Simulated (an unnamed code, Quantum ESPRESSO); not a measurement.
This is a calculation of TiNi for Quantum ESPRESSO 7.5 (ASE script). The cell comes from a database or a generator and needn't be the stable form of this composition.

Contents of run.py:

```python
import numpy as np
from ase.calculators.espresso import Espresso, EspressoProfile
from ase.io import read

atoms = read('TiNi.cif')
atoms.set_initial_magnetic_moments([1.0, 1.0])

input_data = {
    'control': {'calculation': 'scf', 'prefix': 'pwscf', 'outdir': './tmp', 'tprnfor': True, 'tstress': True, 'disk_io': 'low'},
    'system': {'ecutwfc': 45.0, 'ecutrho': 360.0, 'nbnd': 25, 'occupations': 'smearing', 'smearing': 'fd', 'degauss': 0.00367493, 'nspin': 2},
    'electrons': {'conv_thr': 4e-10, 'electron_maxstep': 120, 'mixing_beta': 0.3},
}
pseudopotentials = {'Ti': 'ti_pbesol_v1.4.uspp.F.UPF', 'Ni': 'ni_pbesol_v1.4.uspp.F.UPF'}
profile = EspressoProfile(command='mpirun -n 2 pw.x -nk 2', pseudo_dir='pseudo')
dft = Espresso(profile=profile, input_data=input_data, pseudopotentials=pseudopotentials, kpts=(9, 9, 9), koffset=(0, 0, 0))
from ase.calculators.mixing import SumCalculator
from dftd4.ase import DFTD4
d4 = DFTD4(method='pbesol')
atoms.calc = SumCalculator([dft, d4])

from ase.optimize import BFGS
from ase.filters import FrechetCellFilter
done = BFGS(FrechetCellFilter(atoms), trajectory='opt.traj').run(fmax=0.02, steps=30)
print('converged', done)
print('cell (A)', np.round(atoms.cell.cellpar(), 5))
print(f'energy {atoms.get_potential_energy():.8f} eV')
print('forces (eV/A)')
print(np.round(atoms.get_forces(), 6))
print('stress (eV/A^3, Voigt)')
print(np.round(atoms.get_stress(), 8))
print(f'Fermi level {dft.get_fermi_level():.4f} eV')
print(f'D4 part {d4.get_potential_energy(atoms):.8f} eV')
atoms.write('final.traj')
```

File TiNi.cif:

```cif
data_TiNi
_cell_length_a 2.98806613
_cell_length_b 2.98806613
_cell_length_c 2.98806613
_cell_angle_alpha 90.00000000
_cell_angle_beta 90.00000000
_cell_angle_gamma 90.00000000
_space_group_name_H-M_alt 'P1'
_space_group_name_Hall 'P 1'
_space_group_IT_number 1
loop_
_space_group_symop_operation_xyz
'x,y,z'
loop_
_atom_site_label
_atom_site_type_symbol
_atom_site_symmetry_multiplicity
_atom_site_Wyckoff_symbol
_atom_site_fract_x
_atom_site_fract_y
_atom_site_fract_z
_atom_site_occupancy
Ni1 Ni 1 a 0.0000000000 0.0000000000 0.0000000000 1
Ti1 Ti 1 a 0.5000000000 0.5000000000 0.5000000000 1
```

Potentials or basis: GBRV 1.5 PBEsol.

Command:

```bash
$ OMP_NUM_THREADS=1 python run.py
```

Task: Set up the same calculation for the unnamed code. Potentials or basis there: all-electron LAPW, scalar-relativistic.

Result: As run (cutoffs and basis follow the program's own potentials, and thresholds, step limits or extra output files can differ):

The input input.yaml:

```yaml
crystal:
  lattice:
    - [2.98806613, 0.0, 0.0]
    - [0.0, 2.98806613, 0.0]
    - [0.0, 0.0, 2.98806613]
  atoms:
    - { symbol: Ni, position: [0.0, 0.0, 0.0], spin: 1.0 }
    - { symbol: Ti, position: [0.5, 0.5, 0.5], spin: 1.0 }
kpoints:
  mp_grid: { grid: [9, 9, 9] }
scf:
  occupations: { method: fermi_dirac, width: 0.05 }
hamiltonian:
  xc: pbesol
  dispersion: d4
  pseudopotentials: { kind: all_electron, lapw: { basis_error: 0.001 } }
magnetization:
  spin_polarized: true
output:
  forces: true
  stress: true
relax:
  f_tol: 0.02
  max_steps: 60
  cell: {}
```

Potentials or basis: all-electron LAPW, scalar-relativistic.

Launch:

```console
$ dft run input.yaml --threads 2 --pin off --max-ram 6144MiB --backend cpu --events-out ev --progress --plain --runs-dir out
```

Both were run:

|  | Quantum ESPRESSO | unnamed code |
| --- | --- | --- |
| Relaxed volume | 12.93 Å³/atom | 12.94 Å³/atom |
| Relaxed cell | a = 2.957 Å, b = 2.957 Å, c = 2.957 Å, α = 90.00°, β = 90.00°, γ = 90.00° | a = 2.958 Å, b = 2.958 Å, c = 2.958 Å, α = 90.00°, β = 90.00°, γ = 90.00° |
| Space group after relaxing | Pm-3m (No. 221) | Pm-3m (No. 221) |
| Pressure after relaxing | 0.1 GPa | 0.0 GPa |
| Net moment | 0.00 μB per cell | 0.00 μB per cell |
| Absolute moment | 0.00 μB per cell | 0.00 μB per cell |

Where the unnamed code's input types no cutoff or centring, it takes its own default and a Γ-centred mesh.

The magnetic state is the one that the start led to; the real crystal's order can differ.

Pressure is positive in compression.

Wall time with 2 atoms in the input: PBEsol+D4 cell relaxation in the unnamed code, 54 s on 2 threads of Arm Neoverse N1. The hosts were shared with other jobs. The unnamed code was a development build.
